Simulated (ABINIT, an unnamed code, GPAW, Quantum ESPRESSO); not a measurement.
# How the equilibrium volume moves from PBEsol to LDA

Computed equilibrium volume (Å³/atom) at each level. Volumes are each level's own minimum, from an equation of state or a relaxation of the cell. Among the elements in a form other than the usual one at room conditions: In, Sb, Hf. Space groups are those of the starting cells. Not every cell is the stable form of its formula. Spin polarisation and spin-orbit coupling are off unless named.

- PBEsol: unnamed code (all-electron LAPW, scalar-relativistic) for SnSe, Sb, Hf, Au3Cu; ABINIT (JTH PAW PBE v2.0, made for PBE) for TiAl, Al2O3; Quantum ESPRESSO (PseudoDojo 0.4.1 SR PBEsol standard) for In; GPAW (PAW data sets generated for this functional) for PtAl; ABINIT (PseudoDojo NC SR PBEsol v0.4.1 standard) for HfC; Quantum ESPRESSO (GBRV 1.5 PBEsol) for SrNbO3; cutoffs 408 to 1116 eV for plane waves; k meshes of 125 to 1000 points
- LDA: unnamed code (all-electron LAPW, scalar-relativistic) for SnSe, Sb, Hf, Au3Cu; ABINIT (JTH PAW LDA v2.0) for TiAl, HfC, Al2O3; Quantum ESPRESSO (PseudoDojo 0.4.1 SR LDA standard) for In; GPAW (the program's PAW data sets (release 1.2.1) made for this functional) for PtAl; Quantum ESPRESSO (JTH 2.0 LDA) for SrNbO3; cutoffs 408 to 952 eV for plane waves; k meshes of 125 to 1000 points

```tsv
crystal	PBEsol	LDA
In (Im-3m)	25.923	24.860
TiAl (P4/mmm, 2 atoms)	15.842	15.343
SnSe (Fm-3m)	26.272	?
PtAl (Pm-3m)	14.373	14.059
Sb (Fm-3m)	26.151	25.699
HfC (P6_3/mmc, 4 atoms)	12.224	11.929
SrNbO3 (Pm-3m)	12.961	?
Hf (Fm-3m)	21.549	20.772
Au3Cu (Pm-3m)	15.670	?
Al2O3 (R-3c, 10 atoms)	8.606	8.310
```

Estimate the LDA values left open from the trend in the other rows.

The rows shown shift by -3.1 % in the median. The runs gave SnSe 25.588; SrNbO3 12.591; Au3Cu 15.241 Å³/atom. Over all rows, from the values as printed: LDA lies below PBEsol in 10 of 10 crystals, with a median shift of -2.8 % (-4.1 % for In to -1.7 % for Sb). Spin-orbit coupling, where left out, moves volumes and moduli of the heaviest elements a little. Meshes of this size aren't converged for the metals. LDA stands for any of its common fits to the electron gas. Columns can differ in potentials, cutoffs, meshes and smearing within a row, which adds scatter of its own. Where several set-ups ran one level, the entry is one near their median; a run lay far from it for Au3Cu.

Run times: LDA cell relaxation in the unnamed code (2 atoms), 23 s on one thread; LDA equation of state in the unnamed code (3 runs), 23 s to 3 min each on 1 to 2 threads. The hosts were shared with other jobs. The unnamed code was a development build. The version of Quantum ESPRESSO was 7.5.
